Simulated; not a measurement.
**Band structure of AgO**

```
Ag O
1.0
     0.00000    2.40800    2.40800
     2.40800    0.00000    2.40800
     2.40800    2.40800    0.00000
Ag O
1 1
Direct
  0.00000 0.00000 0.00000
  0.75000 0.75000 0.75000
```

Atoms are numbered in the order listed.

The geometry is COD entry 7109246, unchecked; take it as a test cell.

Computed with DFT, PBEsol, all-electron LAPW, scalar-relativistic.

Sampling and basis: a Γ-centred 9×9×9 k mesh, Fermi–Dirac smearing of 0.02 eV, basis error target 0.5 meV/atom, no spin polarisation.

Points in fractions of the reciprocal vectors of this cell: Γ (0, 0, 0), X (-0.5, -0.5, 0), U (-0.375, -0.375, 0.25), K (-0.375, 0, 0.375), L (0, 0, 0.5), W (-0.5, -0.25, 0.25). The path joins them by straight lines in the order Γ–X–U–K–Γ–L–W–X; legs that retrace an earlier one aren't tabulated. Energies are in eV from the Fermi level.

(1) Metal or insulator at this level of theory?

(2) Tabulate bands 20 to 24, counted from the lowest band of the run, along the path.

Answers

(1) No gap opens: metallic or semimetallic.

(2) 
```tsv
k (1/Å)	point	band 20	band 21	band 22	band 23	band 24
0.00	Γ	0.17	0.93	0.93	0.93	14.05
0.19		0.18	0.84	0.84	1.09	13.65
0.37		0.08	0.59	0.59	1.60	12.85
0.56		-0.17	0.19	0.19	2.43	12.08
0.75		-0.59	-0.31	-0.31	3.45	11.37
0.93		-1.12	-0.84	-0.84	4.54	10.50
1.12		-1.63	-1.26	-1.26	5.53	9.57
1.30	X	-1.87	-1.43	-1.43	6.00	9.12
1.37		-1.93	-1.41	-1.40	6.03	9.12
1.44		-2.07	-1.37	-1.36	6.13	9.12
1.50		-2.25	-1.32	-1.29	6.27	9.12
1.57		-2.42	-1.30	-1.20	6.46	9.11
1.63		-2.55	-1.31	-1.08	6.68	9.09
1.70		-2.59	-1.33	-0.96	6.93	9.00
1.77	U	-2.54	-1.37	-0.82	7.17	8.80
1.88		-2.50	-1.47	-0.71	7.30	8.66
1.99		-2.47	-1.62	-0.61	7.40	8.54
2.11		-2.46	-1.74	-0.55	7.46	8.48
2.22		-2.46	-1.74	-0.55	7.46	8.48
2.34		-2.47	-1.62	-0.61	7.40	8.54
2.45		-2.50	-1.47	-0.71	7.30	8.66
2.56	K	-2.54	-1.37	-0.82	7.17	8.80
2.76		-2.20	-1.49	-0.39	7.11	8.40
2.96		-1.89	-1.29	0.03	5.66	9.29
3.16		-1.34	-0.76	0.38	4.17	10.08
3.36		-0.68	-0.12	0.64	2.82	10.87
3.55		-0.15	0.47	0.82	1.73	11.98
3.75		0.14	0.83	0.90	1.08	13.30
3.95	Γ	0.17	0.93	0.93	0.93	14.05
4.11		0.16	0.90	0.90	1.00	13.43
4.27		-0.09	0.80	0.80	1.40	12.12
4.43		-0.60	0.64	0.64	2.12	10.71
4.59		-1.27	0.43	0.43	3.03	9.43
4.76		-1.98	0.21	0.21	4.01	8.33
4.92		-2.58	0.04	0.04	4.92	7.41
5.08	L	-2.83	-0.03	-0.03	5.43	6.93
5.21		-2.82	-0.13	-0.06	5.57	6.96
5.34		-2.78	-0.38	-0.14	5.98	7.06
5.47		-2.70	-0.74	-0.25	6.55	7.24
5.61		-2.59	-1.17	-0.39	7.11	7.60
5.74		-2.49	-1.63	-0.52	7.42	8.28
5.87		-2.42	-2.10	-0.61	7.60	8.97
6.00	W	-2.49	-2.32	-0.64	7.68	9.18
6.09		-2.48	-2.23	-0.66	7.55	9.18
6.19		-2.45	-2.05	-0.73	7.24	9.16
6.28		-2.40	-1.86	-0.83	6.87	9.15
6.37		-2.30	-1.69	-0.98	6.52	9.13
6.47		-2.14	-1.55	-1.15	6.25	9.12
6.56		-1.97	-1.46	-1.33	6.07	9.12
6.65	X	-1.87	-1.43	-1.43	6.00	9.12
```

Cost: the run behind this (2 atoms in its input) took 16 s (wall time) on one thread of Intel Xeon 6975P-C (Granite Rapids), with a peak memory of 0.37 GiB. The command was `dft run input.yaml --threads 1 --pin off --max-ram 3072MiB --backend cpu --events-out ev --progress --plain --runs-dir out`. The host was shared, and the program was a development build.
